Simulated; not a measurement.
The following input was run with an electronic-structure code.

```yaml
crystal:
  lattice:
    - [3.3665174564, 0.0, 0.0]
    - [-1.6832587282, 2.9154896395, 0.0]
    - [0.0, 0.0, 11.0154222987]
  atoms:
    - { symbol: Na, position: [0.3333333333, 0.6666666667, 0.2443177353] }
    - { symbol: Na, position: [0.6666666667, 0.3333333333, 0.7443177353] }
    - { symbol: Sn, position: [0.0, 0.0, 0.0009431065] }
    - { symbol: Sn, position: [0.0, 0.0, 0.5009431065] }
    - { symbol: "N", position: [0.6666666667, 0.3333333333, 0.0993791582] }
    - { symbol: "N", position: [0.3333333333, 0.6666666667, 0.5993791582] }
basis:
  ecutwfc: 420
kpoints:
  mp_grid: { grid: [9, 9, 4] }
hamiltonian:
  xc: lda
scf:
  occupations: { method: gaussian, width: 0.02 }
output:
  forces: true
  stress: true
  eigenvalues: true
relax:
  adjacent_minimum: "off"
  f_tol: 0.005
  max_steps: 50
  cell: { stress_tol: 0.05 }
```

Run as
```bash
dft run input.yaml --threads 1 --pin off --max-ram 2560MiB --backend cpu --events-out ev --progress --plain --runs-dir out
```

All numbers below come from DFT LDA, scalar-relativistic, plane waves, PAW.

From the run's log, abridged (iterations and final results):

```
SCF iter   1: F=—  HF=-15440.972343 eV  |F-HF|=—  |Δ(HF+E_count)|=         —  Δρ=1.33e-2  dr2=2.02e-1  ethr=1.77e-3  ⟨swp⟩=6.6  Hψ=5562  notcnv=0  defer=1
SCF iter   2: F=—  HF=-15440.932036 eV  |F-HF|=—  |Δ(HF+E_count)|=   4.03e-2  Δρ=6.44e-3  dr2=4.44e-2  ethr=3.61e-4  ⟨swp⟩=2.1  Hψ=1970  notcnv=0  defer=69
SCF iter   3: F=—  HF=-15440.923131 eV  |F-HF|=—  |Δ(HF+E_count)|=   8.90e-3  Δρ=2.15e-3  dr2=3.37e-3  ethr=7.93e-5  ⟨swp⟩=2.0  Hψ=1598  notcnv=0  defer=69
SCF iter   4: F=—  HF=-15440.922247 eV  |F-HF|=—  |Δ(HF+E_count)|=   8.84e-4  Δρ=5.66e-4  dr2=2.78e-4  ethr=6.01e-6  ⟨swp⟩=2.8  Hψ=2144  notcnv=0  defer=69
SCF iter   5: F=—  HF=-15440.922198 eV  |F-HF|=—  |Δ(HF+E_count)|=   4.92e-5  Δρ=7.09e-5  dr2=9.32e-6  ethr=4.97e-7  ⟨swp⟩=1.9  Hψ=1373  notcnv=0  defer=69
SCF iter   6: F=—  HF=-15440.922191 eV  |F-HF|=—  |Δ(HF+E_count)|=   6.91e-6  Δρ=2.58e-5  dr2=6.88e-7  ethr=1.66e-8  ⟨swp⟩=3.0  Hψ=2093  notcnv=0  defer=69
SCF iter   7: F=-15440.922191 eV  HF=-15440.922191 eV  |F-HF|=3.18e-9  |Δ(HF+E_count)|=   3.24e-8  Δρ=4.60e-6  dr2=1.92e-8  ethr=1.79e-10  ⟨swp⟩=10.1  Hψ=5489  notcnv=0
SCF 1 converged in 7 iterations: F = -15440.922191 eV  dr2 = 1.92e-8
relax step   1: F+E_penalty+E_count = -15440.92219088 eV  Δ(F+E_penalty+E_count) = +0.000e0 eV  max|allowed force component| = 4.577e-1 eV/Å  Δτ_max = 0.0000 Å  P = -5.069 GPa  Ω = 108.117 Å³  (7 SCF iters, dr2 threshold 1.00e-7 eV, accepted)
Crystal: 6 atoms, lattice volume = 95.992 Å³
Basis set: ecut = 420 eV, 1907 PW (Γ)
Initial density: handed on by an earlier stage of this run
Initial wavefunctions: those handed on with the density
SCF iter   1: F=—  HF=-15441.040476 eV  |F-HF|=—  |Δ(HF+E_count)|=         —  Δρ=9.39e-3  dr2=1.19e-1  ethr=2.01e-4  ⟨swp⟩=1.6  Hψ=6335  notcnv=0
SCF iter   2: F=—  HF=-15441.004768 eV  |F-HF|=—  |Δ(HF+E_count)|=   3.57e-2  Δρ=4.41e-3  dr2=2.60e-2  ethr=2.01e-4  ⟨swp⟩=2.2  Hψ=1692  notcnv=0
SCF iter   3: F=—  HF=-15440.995062 eV  |F-HF|=—  |Δ(HF+E_count)|=   9.71e-3  Δρ=6.37e-4  dr2=6.83e-4  ethr=4.65e-5  ⟨swp⟩=3.0  Hψ=1839  notcnv=0
SCF iter   4: F=—  HF=-15440.994920 eV  |F-HF|=—  |Δ(HF+E_count)|=   1.41e-4  Δρ=1.88e-4  dr2=2.22e-5  ethr=1.22e-6  ⟨swp⟩=2.0  Hψ=2150  notcnv=0
SCF iter   5: F=—  HF=-15440.994920 eV  |F-HF|=—  |Δ(HF+E_count)|=   9.20e-7  Δρ=4.38e-5  dr2=1.75e-6  ethr=3.96e-8  ⟨swp⟩=2.0  Hψ=1971  notcnv=0
SCF iter   6: F=-15440.994919 eV  HF=-15440.994919 eV  |F-HF|=8.95e-9  |Δ(HF+E_count)|=   1.03e-7  Δρ=9.57e-6  dr2=6.88e-8  ethr=1.07e-9  ⟨swp⟩=7.1  Hψ=4918  notcnv=0
SCF 2 converged in 6 iterations: F = -15440.994919 eV  dr2 = 6.88e-8
relax step   2: F+E_penalty+E_count = -15440.99491944 eV  Δ(F+E_penalty+E_count) = -7.273e-2 eV  max|allowed force component| = 6.636e-1 eV/Å  Δτ_max = 0.0688 Å  P = +1.702 GPa  Ω = 95.992 Å³  energy of the carried Pulay correction = +2.301e-2 eV  (6 SCF iters, dr2 threshold 6.00e-7 eV, accepted)
Crystal: 6 atoms, lattice volume = 100.687 Å³
Basis set: ecut = 420 eV, 1979 PW (Γ)
SCF iter   1: F=—  HF=-15441.083470 eV  |F-HF|=—  |Δ(HF+E_count)|=         —  Δρ=7.65e-3  dr2=6.05e-2  ethr=1.07e-4  ⟨swp⟩=1.5  Hψ=6337  notcnv=0
SCF iter   2: F=—  HF=-15441.067273 eV  |F-HF|=—  |Δ(HF+E_count)|=   1.62e-2  Δρ=3.75e-3  dr2=1.51e-2  ethr=1.07e-4  ⟨swp⟩=2.0  Hψ=1462  notcnv=0
SCF iter   3: F=—  HF=-15441.061835 eV  |F-HF|=—  |Δ(HF+E_count)|=   5.44e-3  Δρ=3.40e-4  dr2=1.36e-4  ethr=2.70e-5  ⟨swp⟩=2.6  Hψ=2417  notcnv=0
SCF iter   4: F=—  HF=-15441.061789 eV  |F-HF|=—  |Δ(HF+E_count)|=   4.55e-5  Δρ=1.10e-4  dr2=9.73e-6  ethr=2.42e-7  ⟨swp⟩=2.0  Hψ=1930  notcnv=0
SCF iter   5: F=—  HF=-15441.061790 eV  |F-HF|=—  |Δ(HF+E_count)|=   5.16e-7  Δρ=2.64e-5  dr2=6.26e-7  ethr=1.74e-8  ⟨swp⟩=2.8  Hψ=2170  notcnv=0
SCF iter   6: F=-15441.061790 eV  HF=-15441.061790 eV  |F-HF|=8.48e-10  |Δ(HF+E_count)|=   5.14e-8  Δρ=4.64e-6  dr2=2.15e-8  ethr=1.07e-9  ⟨swp⟩=6.8  Hψ=4781  notcnv=0
SCF 3 converged in 6 iterations: F = -15441.061790 eV  dr2 = 2.15e-8
relax step   3: F+E_penalty+E_count = -15441.06178996 eV  Δ(F+E_penalty+E_count) = -6.687e-2 eV  max|allowed force component| = 1.222e-1 eV/Å  Δτ_max = 0.0737 Å  P = -0.122 GPa  Ω = 100.687 Å³  energy of the carried Pulay correction = +1.378e-2 eV  (6 SCF iters, dr2 threshold 6.00e-7 eV, accepted)
Crystal: 6 atoms, lattice volume = 100.192 Å³
SCF iter   1: F=—  HF=-15441.064457 eV  |F-HF|=—  |Δ(HF+E_count)|=         —  Δρ=8.01e-4  dr2=5.90e-4  ethr=1.01e-6  ⟨swp⟩=2.2  Hψ=5858  notcnv=0
SCF iter   2: F=—  HF=-15441.064301 eV  |F-HF|=—  |Δ(HF+E_count)|=   1.56e-4  Δρ=3.96e-4  dr2=1.50e-4  ethr=1.01e-6  ⟨swp⟩=1.1  Hψ=1228  notcnv=0
SCF iter   3: F=—  HF=-15441.064249 eV  |F-HF|=—  |Δ(HF+E_count)|=   5.23e-5  Δρ=2.98e-5  dr2=8.43e-7  ethr=2.68e-7  ⟨swp⟩=2.2  Hψ=2136  notcnv=0
SCF iter   4: F=-15441.064249 eV  HF=-15441.064249 eV  |F-HF|=1.03e-8  |Δ(HF+E_count)|=   1.31e-7  Δρ=9.88e-6  dr2=7.50e-8  ethr=1.51e-9  ⟨swp⟩=2.0  Hψ=2160  notcnv=0
SCF iter   5: F=-15441.064249 eV  HF=-15441.064249 eV  |F-HF|=3.26e-9  |Δ(HF+E_count)|=  4.69e-10  Δρ=2.58e-6  dr2=5.90e-9  ethr=1.34e-10  ⟨swp⟩=2.9  Hψ=2182  notcnv=0
SCF iter   6: F=-15441.064249 eV  HF=-15441.064249 eV  |F-HF|=5.46e-12  |Δ(HF+E_count)|=   1.11e-9  Δρ=5.93e-7  dr2=2.98e-10  ethr=1.05e-11  ⟨swp⟩=1.1  Hψ=3485  notcnv=0
SCF 4 converged in 6 iterations: F = -15441.064249 eV  dr2 = 2.98e-10
relax step   4: F+E_penalty+E_count = -15441.06424851 eV  Δ(F+E_penalty+E_count) = -2.459e-3 eV  max|allowed force component| = 3.318e-2 eV/Å  Δτ_max = 0.0077 Å  P = -0.005 GPa  Ω = 100.192 Å³  energy of the carried Pulay correction = +1.473e-2 eV  (6 SCF iters, dr2 threshold 6.00e-7 eV, accepted)
Crystal: 6 atoms, lattice volume = 100.121 Å³
SCF iter   1: F=—  HF=-15441.064518 eV  |F-HF|=—  |Δ(HF+E_count)|=         —  Δρ=1.38e-4  dr2=3.72e-5  ethr=6.01e-8  ⟨swp⟩=2.3  Hψ=5298  notcnv=0
SCF iter   2: F=—  HF=-15441.064508 eV  |F-HF|=—  |Δ(HF+E_count)|=   1.03e-5  Δρ=7.20e-5  dr2=8.86e-6  ethr=6.01e-8  ⟨swp⟩=2.0  Hψ=1366  notcnv=0
SCF iter   3: F=—  HF=-15441.064505 eV  |F-HF|=—  |Δ(HF+E_count)|=   3.13e-6  Δρ=7.74e-6  dr2=7.93e-8  ethr=1.58e-8  ⟨swp⟩=2.1  Hψ=2112  notcnv=0
SCF iter   4: F=-15441.064505 eV  HF=-15441.064505 eV  |F-HF|=2.20e-9  |Δ(HF+E_count)|=   1.41e-8  Δρ=2.69e-6  dr2=7.54e-9  ethr=1.42e-10  ⟨swp⟩=2.0  Hψ=2158  notcnv=0
SCF iter   5: F=-15441.064505 eV  HF=-15441.064505 eV  |F-HF|=2.18e-11  |Δ(HF+E_count)|=  6.29e-10  Δρ=5.46e-7  dr2=2.68e-10  ethr=1.35e-11  ⟨swp⟩=2.1  Hψ=2184  notcnv=0
SCF iter   6: F=-15441.064505 eV  HF=-15441.064505 eV  |F-HF|=7.28e-12  |Δ(HF+E_count)|=  3.27e-11  Δρ=1.54e-7  dr2=1.46e-11  ethr=1.00e-12  ⟨swp⟩=1.1  Hψ=3052  notcnv=0
SCF 5 converged in 6 iterations: F = -15441.064505 eV  dr2 = 1.46e-11
relax step   5: F+E_penalty+E_count = -15441.06450478 eV  Δ(F+E_penalty+E_count) = -2.563e-4 eV  max|allowed force component| = 7.003e-3 eV/Å  Δτ_max = 0.0021 Å  P = +0.002 GPa  Ω = 100.121 Å³  energy of the carried Pulay correction = +1.487e-2 eV  (6 SCF iters, dr2 threshold 6.88e-8 eV, accepted)
Crystal: 6 atoms, lattice volume = 100.099 Å³
SCF iter   1: F=—  HF=-15441.064558 eV  |F-HF|=—  |Δ(HF+E_count)|=         —  Δρ=8.45e-5  dr2=1.06e-5  ethr=1.80e-8  ⟨swp⟩=2.0  Hψ=5807  notcnv=0
SCF iter   2: F=—  HF=-15441.064554 eV  |F-HF|=—  |Δ(HF+E_count)|=   3.95e-6  Δρ=3.92e-5  dr2=2.02e-6  ethr=1.80e-8  ⟨swp⟩=1.9  Hψ=1395  notcnv=0
SCF iter   3: F=—  HF=-15441.064552 eV  |F-HF|=—  |Δ(HF+E_count)|=   2.51e-6  Δρ=5.70e-6  dr2=4.30e-8  ethr=3.60e-9  ⟨swp⟩=2.0  Hψ=2115  notcnv=0
SCF iter   4: F=-15441.064552 eV  HF=-15441.064552 eV  |F-HF|=6.53e-10  |Δ(HF+E_count)|=   1.27e-8  Δρ=1.57e-6  dr2=2.34e-9  ethr=7.69e-11  ⟨swp⟩=2.0  Hψ=2151  notcnv=0
SCF iter   5: F=-15441.064552 eV  HF=-15441.064552 eV  |F-HF|=2.55e-11  |Δ(HF+E_count)|=  1.84e-10  Δρ=4.08e-7  dr2=1.19e-10  ethr=4.18e-12  ⟨swp⟩=2.5  Hψ=2168  notcnv=0
SCF iter   6: F=-15441.064552 eV  HF=-15441.064552 eV  |F-HF|=3.64e-12  |Δ(HF+E_count)|=  4.18e-11  Δρ=7.74e-8  dr2=4.27e-12  ethr=1.00e-12  ⟨swp⟩=2.9  Hψ=3656  notcnv=0
SCF 6 converged in 6 iterations: F = -15441.064552 eV  dr2 = 4.27e-12
relax step   6: F+E_penalty+E_count = -15441.06455172 eV  Δ(F+E_penalty+E_count) = -4.695e-5 eV  max|allowed force component| = 4.697e-3 eV/Å  Δτ_max = 0.0009 Å  P = +0.013 GPa  Ω = 100.099 Å³  energy of the carried Pulay correction = +1.492e-2 eV  (6 SCF iters, dr2 threshold 3.07e-9 eV, accepted)
Initial wavefunctions: pseudopotential atomic-orbital guess (no wavefunctions were taken with the density)
SCF iter   1: F=—  HF=-15441.053081 eV  |F-HF|=—  |Δ(HF+E_count)|=         —  Δρ=2.93e-4  dr2=1.51e-5  ethr=1.09e-7  ⟨swp⟩=3.2  Hψ=8839  notcnv=0
SCF iter   2: F=—  HF=-15441.053083 eV  |F-HF|=—  |Δ(HF+E_count)|=   2.17e-6  Δρ=1.41e-4  dr2=2.38e-6  ethr=2.69e-8  ⟨swp⟩=2.0  Hψ=1548  notcnv=0
SCF iter   3: F=—  HF=-15441.053085 eV  |F-HF|=—  |Δ(HF+E_count)|=   2.32e-6  Δρ=2.29e-5  dr2=6.90e-8  ethr=4.25e-9  ⟨swp⟩=2.0  Hψ=1545  notcnv=0
SCF iter   4: F=—  HF=-15441.053086 eV  |F-HF|=—  |Δ(HF+E_count)|=   5.55e-8  Δρ=1.63e-6  dr2=1.62e-9  ethr=1.23e-10  ⟨swp⟩=2.1  Hψ=1640  notcnv=0
SCF iter   5: F=—  HF=-15441.053086 eV  |F-HF|=—  |Δ(HF+E_count)|=  8.99e-10  Δρ=3.53e-7  dr2=9.48e-11  ethr=2.90e-12  ⟨swp⟩=2.0  Hψ=1938  notcnv=0
SCF iter   6: F=-15441.053086 eV  HF=-15441.053086 eV  |F-HF|=3.64e-12  |Δ(HF+E_count)|=  2.18e-11  Δρ=4.79e-8  dr2=2.69e-12  ethr=1.00e-12  ⟨swp⟩=4.9  Hψ=3874  notcnv=0
SCF 7 converged in 6 iterations: F = -15441.053086 eV  dr2 = 2.69e-12
Crystal: 6 atoms, lattice volume = 99.886 Å³
SCF iter   1: F=—  HF=-15441.053612 eV  |F-HF|=—  |Δ(HF+E_count)|=         —  Δρ=1.60e-4  dr2=4.33e-5  ethr=5.89e-8  ⟨swp⟩=2.3  Hψ=5823  notcnv=0
SCF iter   2: F=—  HF=-15441.053601 eV  |F-HF|=—  |Δ(HF+E_count)|=   1.12e-5  Δρ=6.58e-5  dr2=6.62e-6  ethr=5.89e-8  ⟨swp⟩=2.0  Hψ=1456  notcnv=0
SCF iter   3: F=—  HF=-15441.053599 eV  |F-HF|=—  |Δ(HF+E_count)|=   2.03e-6  Δρ=1.36e-5  dr2=2.01e-7  ethr=1.18e-8  ⟨swp⟩=2.0  Hψ=1511  notcnv=0
SCF iter   4: F=-15441.053599 eV  HF=-15441.053599 eV  |F-HF|=1.13e-9  |Δ(HF+E_count)|=   3.64e-8  Δρ=2.79e-6  dr2=5.72e-9  ethr=3.60e-10  ⟨swp⟩=2.0  Hψ=2106  notcnv=0
SCF iter   5: F=-15441.053599 eV  HF=-15441.053599 eV  |F-HF|=2.36e-11  |Δ(HF+E_count)|=  1.64e-11  Δρ=7.99e-7  dr2=5.93e-10  ethr=1.02e-11  ⟨swp⟩=2.0  Hψ=2181  notcnv=0
SCF iter   6: F=-15441.053599 eV  HF=-15441.053599 eV  |F-HF|=1.82e-12  |Δ(HF+E_count)|=  5.46e-11  Δρ=1.53e-7  dr2=2.20e-11  ethr=1.06e-12  ⟨swp⟩=1.1  Hψ=3695  notcnv=0
SCF 8 converged in 6 iterations: F = -15441.053599 eV  dr2 = 2.20e-11
relax step   8: F+E_penalty+E_count = -15441.05359913 eV  Δ(F+E_penalty+E_count) = -5.136e-4 eV  max|allowed force component| = 2.948e-3 eV/Å  Δτ_max = 0.0011 Å  P = +0.009 GPa  Ω = 99.886 Å³  energy of the carried Pulay correction = +4.236e-4 eV  (6 SCF iters, dr2 threshold 4.03e-8 eV, accepted)
SCF iter   1: F=—  HF=-15441.053188 eV  |F-HF|=—  |Δ(HF+E_count)|=         —  Δρ=9.71e-6  dr2=1.87e-8  ethr=5.49e-8  ⟨swp⟩=3.9  Hψ=9041  notcnv=0
SCF iter   2: F=—  HF=-15441.053188 eV  |F-HF|=—  |Δ(HF+E_count)|=   1.03e-7  Δρ=4.60e-6  dr2=2.62e-9  ethr=3.35e-11  ⟨swp⟩=2.9  Hψ=2296  notcnv=0
SCF iter   3: F=—  HF=-15441.053188 eV  |F-HF|=—  |Δ(HF+E_count)|=   1.92e-9  Δρ=9.29e-7  dr2=1.11e-10  ethr=4.67e-12  ⟨swp⟩=2.0  Hψ=1579  notcnv=0
SCF iter   4: F=-15441.053188 eV  HF=-15441.053188 eV  |F-HF|=0.00e0  |Δ(HF+E_count)|=  9.82e-11  Δρ=7.33e-8  dr2=2.55e-12  ethr=1.00e-12  ⟨swp⟩=1.0  Hψ=1224  notcnv=0
SCF iter   5: F=-15441.053188 eV  HF=-15441.053188 eV  |F-HF|=3.64e-12  |Δ(HF+E_count)|=    0.00e0  Δρ=1.45e-8  dr2=1.43e-13  ethr=1.00e-12  ⟨swp⟩=1.0  Hψ=1224  notcnv=0
SCF iter   6: F=-15441.053188 eV  HF=-15441.053188 eV  |F-HF|=7.28e-12  |Δ(HF+E_count)|=  3.64e-12  Δρ=3.14e-9  dr2=1.03e-14  ethr=1.00e-12  ⟨swp⟩=1.0  Hψ=1224  notcnv=0
SCF iter   7: F=-15441.053188 eV  HF=-15441.053188 eV  |F-HF|=7.28e-12  |Δ(HF+E_count)|=  7.28e-12  Δρ=6.00e-10  dr2=3.18e-16  ethr=1.00e-12  ⟨swp⟩=1.0  Hψ=1224  notcnv=0
SCF iter   8: F=-15441.053188 eV  HF=-15441.053188 eV  |F-HF|=3.64e-12  |Δ(HF+E_count)|=  7.28e-12  Δρ=1.95e-10  dr2=4.54e-17  ethr=1.00e-12  ⟨swp⟩=1.1  Hψ=2609  notcnv=0
SCF 9 converged in 8 iterations: F = -15441.053188 eV  dr2 = 4.54e-17
SCF converged after 8 iterations
Free energy (F): -15441.053188 eV
Harris-Foulkes:  -15441.053188 eV  (|F-HF|=3.64e-12)
Internal energy: -15441.053188 eV  (E = F + TS)
E sigma→0 (E₀):  -15441.053188 eV
Fermi energy:    8.528748 eV
--- Per-component energies (eV) ---
  E_band       = -544.404182
  E_kinetic    = 879.392819
  E_local      = -4648.543813  (includes V_loc(G=0)·N_el)
  E_nonlocal   = 273.468127
  E_hartree    = 2119.099502
  E_xc         = -953.795241
  E_vxc        = -449.552629  (∫ρ·V_xc dr)
  E_paw        = -8719.043976  (= ΣΔE_a)
  E_vpaw       = -837.367834  (= ΣTr[D̂ρ^β])
  E_aug_tail   = 0.000144  (compensation charges beyond the density's cutoff)
  E_ewald      = -4392.922414
  E_core_change = 1.291665  (= ΣΔE_core)
  E_smearing   =  0.000000  (= −TS)
--- Forces (eV/Å), atoms counted from 1 ---
  atom   1  Na     0.00000000     0.00000000     0.00217031
  atom   2  Na     0.00000000     0.00000000     0.00217031
  atom   3  Sn     0.00000000     0.00000000    -0.00296374
  atom   4  Sn     0.00000000     0.00000000    -0.00296374
  atom   5  N      0.00000000     0.00000000     0.00079610
  atom   6  N      0.00000000     0.00000000     0.00079610
--- Stress (GPa, compression-positive) ---
        0.015677       0.000000       0.000000
        0.000000       0.015677       0.000000
        0.000000       0.000000      -0.014943
  P = ⅓ Tr σ = 0.0055 GPa (0.055 kbar)
--- Band table (eV; the first three rows and the last of 36) ---
  k-point 0: bands = ["-42.5566", "-42.5566", "-15.1120", "-15.1079", "-15.0266", "-15.0266", "-15.0264", "-15.0264", "-12.5786", "-12.5786", "-12.5785", "-12.5785", "-12.4947", "-12.4935", "-12.3681", "-12.3681", "-12.3679", "-12.3679", "-6.8229", "-6.7687", "1.2092", "1.7819", "5.8070", "7.0927", "7.0927", "7.1018", "7.1018", "7.6090", "9.1453", "10.5895", "13.4165", "13.8669", "16.2329", "16.2329"]
  k-point 1: bands = ["-42.5566", "-42.5566", "-15.1114", "-15.1085", "-15.0266", "-15.0266", "-15.0264", "-15.0264", "-12.5786", "-12.5786", "-12.5785", "-12.5785", "-12.4945", "-12.4937", "-12.3681", "-12.3681", "-12.3679", "-12.3679", "-6.8151", "-6.7767", "1.2816", "1.6835", "6.0212", "7.0941", "7.0941", "7.1004", "7.1004", "7.2292", "9.4782", "10.4342", "13.4889", "13.8057", "16.2375", "16.2375"]
  k-point 2: bands = ["-42.5566", "-42.5566", "-15.1099", "-15.1099", "-15.0265", "-15.0265", "-15.0265", "-15.0265", "-12.5786", "-12.5786", "-12.5786", "-12.5786", "-12.4941", "-12.4941", "-12.3680", "-12.3680", "-12.3680", "-12.3680", "-6.7960", "-6.7960", "1.4701", "1.4701", "6.5666", "6.5666", "7.0969", "7.0969", "7.0969", "7.0969", "10.0205", "10.0205", "13.6527", "13.6527", "16.2486", "16.2486"]
  k-point 35: bands = ["-42.5472", "-42.5472", "-15.1088", "-15.1088", "-15.1011", "-15.1011", "-15.0786", "-15.0786", "-12.6695", "-12.6695", "-12.4716", "-12.4716", "-12.4434", "-12.4434", "-12.4293", "-12.4293", "-12.3285", "-12.3285", "-4.4630", "-4.4630", "1.4227", "1.4227", "3.4760", "3.4760", "5.5670", "5.5670", "7.6545", "7.6545", "10.2808", "10.2808", "11.8768", "11.8768", "13.9770", "13.9770"]
--- Relaxed structure (7 steps of the walk, 7 accepted, 2 SCFs on fresh bases) ---
  F+E_penalty+E_count = -15441.05318777 eV   max|allowed force component| = 2.965e-3 eV/Å   (the final SCF, on the basis selected at the relaxed cell)
  cell:  # Å, volume = 99.8864 Å³
    - [3.28704842, 0.0, 4.01613925e-255]
    - [-1.64352421, 2.84666744, 0.0]
    - [1.31410190e-254, 0.0, 10.67489715]
  atoms:
    - { symbol: Na, position: [0.33333333, 0.66666666, 0.24433851] }
    - { symbol: Na, position: [0.66666666, 0.33333333, 0.74433851] }
    - { symbol: Sn, position: [0.0, 0.0, 6.97895544e-5] }
    - { symbol: Sn, position: [0.0, 0.0, 0.50006978] }
    - { symbol: N, position: [0.66666666, 0.33333333, 0.10023169] }
    - { symbol: N, position: [0.33333333, 0.66666666, 0.60023169] }
```

The relaxation met its thresholds.

It took 91 s on 1 thread of Arm Neoverse V2, on a shared host, peak memory 0.39 GiB.